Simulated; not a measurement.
## Pt: energy along a strain

Pt, P6_3/mmc, a = 2.725 Å, c = 4.707 Å. This isn't the element's structure at ambient conditions. The program: PBEsol, PAW, 420 eV, Γ-centred 24×24×14 mesh on 2 atoms, Gaussian smearing 0.15 eV; no spin polarisation. Cell vectors (Å): 2.725 0.000 0.000; -1.363 2.360 0.000; 0.000 0.000 4.707. The cell is strained by x per cent times the pattern (0 0 0 1 0 0) in the order xx yy zz yz xz xy (engineering shears), with fractional coordinates held. y is the free energy over the start, V0 = 15.136 Å³/atom. Symmetry makes y even in x.

| x (%) | y (meV/atom) |
| --- | --- |
| -4.00 | 1.66 |
| -2.00 | 0.41 |
| 0.00 | 0.00 |
| 1.00 | ? |
| 3.00 | 0.93 |
| 3.50 | 1.27 |

Fit y = c2 x² + c4 x⁴ to the other rows, get the stiffness along the pattern, and predict the missing energy.

Least squares on the rows shown. y = 0.1027 x² + 7.085×10⁻⁵ x⁴. The clamped-ion stiffness p·C·p = 2 × 1.027 eV × 160.2 / 15.136 Å³ = 22 GPa, which is C44 in these axes. At x = 1.00 the fit asked for gives 0.10 meV/atom. The run gave 0.10 meV/atom, the same to the digits shown.

Spin–orbit coupling is left out, which can shift energies with elements as heavy as these.

Cost: 6 runs of about 7.8 core-minutes in all, on Arm Neoverse N1 (shared hosts).